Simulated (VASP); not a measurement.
Crystal: CsGeBr3.

```
Cs Ge Br
1.0
     3.96928    2.29167    3.33497
    -3.96928    2.29167    3.33497
     0.00000   -4.58333    3.33497
Cs Ge Br
1 1 3
Direct
  0.00130 0.00130 0.00130
  0.47708 0.47708 0.47708
  0.02867 0.50547 0.50547
  0.50547 0.50547 0.02867
  0.50547 0.02867 0.50547
```

The cell comes from a database or a generator and needn't be the stable form of this composition.

| Quantity | Value |
| --- | --- |
| Program | VASP 6.6.1 |
| Task | relaxation of cell and atoms |
| Functional | PBEsol |
| Potentials or basis | VASP PAW PBE potentials, release 64 (Cs_sv, Ge_d, Br) |
| Cutoff | 600 eV |
| k mesh | 5 × 5 × 5 |
| Occupations | gaussian, width 0.03 eV |
| Spin | no spin polarisation |

At the start: pressure -0.7 GPa; volume 36.40 Å³/atom.

Q: How do energy, volume and symmetry change on relaxing?

A: Over 17 steps the energy falls by 12.1 meV/atom and the volume is 33.19 Å³/atom (-8.8 %); space group R3m (No. 160, to 0.05 Å).

Step by step:
| step | energy change (eV) | largest force (eV/Å) | pressure (GPa) | volume (Å³) |
| --- | --- | --- | --- | --- |
| 1 | 0.0000 | 0.1591 | -0.70 | 182.01 |
| 2 | -0.0160 | 0.2532 | -0.33 | 177.86 |
| 3 | -0.0229 | 0.3954 | 0.32 | 171.89 |
| 4 | -0.0331 | 0.3172 | 0.33 | 170.22 |
| 5 | -0.0490 | 0.1594 | 0.47 | 165.25 |
| 6 | -0.0499 | 0.1231 | 0.59 | 163.50 |
| 7 | -0.0585 | 0.0350 | 0.03 | 166.59 |
| 8 | -0.0586 | 0.0252 | -0.07 | 167.02 |
| 9 | -0.0586 | 0.0272 | -0.02 | 166.94 |
| 10 | -0.0590 | 0.0247 | -0.03 | 166.79 |
| 11 | -0.0598 | 0.0239 | -0.01 | 166.34 |
| 12 | -0.0592 | 0.0481 | 0.05 | 165.41 |
| 13 | -0.0599 | 0.0315 | 0.02 | 166.05 |
| 14 | -0.0601 | 0.0178 | -0.04 | 166.17 |
| 15 | -0.0602 | 0.0107 | -0.08 | 166.25 |
| 16 | -0.0603 | 0.0102 | -0.04 | 166.08 |
| 17 | -0.0604 | 0.0098 | -0.03 | 165.95 |

Final structure:
```
Cs Ge Br
1.0
     3.87584    2.23772    3.18910
    -3.87584    2.23772    3.18910
     0.00000   -4.47543    3.18910
Cs Ge Br
1 1 3
Direct
  0.00211 0.00211 0.00211
  0.48991 0.48991 0.48991
  0.01345 0.50627 0.50627
  0.50627 0.50627 0.01345
  0.50627 0.01345 0.50627
```

Caveat: the PAW data sets were made with another functional, which shifts forces and pressure a little.

Timing: the PBEsol cell relaxation behind this (5 atoms in its input) took 4.9 min of wall time on 2 MPI ranks of Intel Xeon 6975P-C (Granite Rapids). Launch command: `mpirun -np 2 vasp_std > vasp.out`. The host was shared with other jobs.
